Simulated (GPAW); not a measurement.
YSi2, 3 atoms in the cell. The structure is hexagonal, space group P6/mmm (No. 191). The conventional cell has a = 3.850 Å, b = 3.850 Å, c = 4.140 Å, α = 90.00°, β = 90.00°, γ = 120.00°. Around Y (site symmetry 6/mmm) lie 12 Si at 3.04 Å. Si (site symmetry -6m2) has 3 Si at 2.22 Å as nearest neighbours. 

* Program: GPAW 26.7.0
* Task: single point
* Functional: PBE
* Potentials or basis: GPAW PAW data sets (gpaw-data 1.2.1)
* Cutoff: 600 eV
* Basis: pw
* k mesh: 8 × 8 × 7
* Occupations: fermi-dirac, width 0.05 eV
* Spin: no spin polarisation
* Maxiter: 150

Potentials or basis: GPAW PAW data sets (gpaw-data 1.2.1), pw.

Launch:

```console
$ OMP_NUM_THREADS=1 python run.py
```

Hardware: 1 thread of Arm Neoverse V2 (shared host).

Q: Estimate the wall time of this run.

A: Run time: 22 s on 1 thread of Arm Neoverse V2 (shared host), peak memory 0.18 GiB. Counts: scf iterations 9, plane waves 1805, bands 21, k points 40.
